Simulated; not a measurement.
## ³⁷Cl NMR of the central transition in PbCl₂

Cell: a computed structure from the Materials Project (it need not be an observed phase) whose atoms were relaxed with r2SCAN, the cell held.

Space group P2_1/c (No. 14); a = 10.0690, b = 4.2440, c = 15.6256 Å, β = 90.18°.

| site | Wyckoff | site symmetry | x | y | z |
| --- | --- | --- | --- | --- | --- |
| Pb1 | 4e | 1 | 0.3408 | 0.2576 | 0.6664 |
| Pb2 | 4e | 1 | 0.8412 | 0.7517 | 0.0839 |
| Cl9 | 4e | 1 | 0.6974 | 0.2511 | 0.4973 |
| Cl10 | 4e | 1 | 0.8029 | 0.2462 | 0.2472 |
| Cl14 | 4e | 1 | 0.9502 | 0.7496 | 0.4152 |
| Cl16 | 4e | 1 | 0.4506 | 0.2545 | 0.8349 |

One atom of each set is listed.

The numbers come from a DFT calculation (r2SCAN, plane waves and PAW, scalar-relativistic, 500 eV cutoff, Γ-centred 3×7×2 k-points, Fermi–Dirac smearing 0.01 eV).

³⁷Cl has I = 3/2 and Q = -63.93 mb (Pyykkö 2018); at 16.4 T its Larmor frequency is ν₀ = 57.0 MHz. Only the quadrupole interaction is simulated: positions count from each site's isotropic chemical shift, and shift anisotropy, dipolar and J coupling are left out.

Task: Give C_Q, η, the quadrupolar product P_Q = |C_Q|(1 + η²/3)^½, the second-order isotropic shift and the breadth of the pattern (static powder) for each Cl site.

Result: 

```tsv
site	first shell	C_Q (MHz)	η	P_Q (MHz)	δ_QIS (ppm)	breadth (kHz)
Cl9	4 Pb at 2.89–3.37 Å	13.4	0.25	13.5	-1404	498
Cl10	4 Pb at 2.89–3.36 Å	13.4	0.24	13.5	-1403	496
Cl14	4 Pb at 2.86–3.19 Å	-5.48	0.15	5.50	-232	77.7
Cl16	4 Pb at 2.85–3.20 Å	-5.40	0.17	5.43	-226	76.7
```

δ_QIS = −(ν_Q²/30ν₀²)[I(I+1) − 3/4](1 + η²/3) × 10⁶ ppm with ν_Q = 3|C_Q|/[2I(2I−1)]; it falls as 1/B₀² in ppm, and the breadth as 1/B₀ in kHz.

Without spin–orbit coupling the gradients at and beside Pb can be off by some per cent, at some sites by more.

The run behind this (24 atoms in its input) took 10 min of wall time on 4 threads of Arm Neoverse N1, with a peak memory of 4.8 GiB. Command: `dft run input.yaml --threads 4 --pin off --max-ram 8192MiB --backend cpu --events-out ev --progress --plain --runs-dir out`. The host was shared, so the time is rough. The program was a development build.
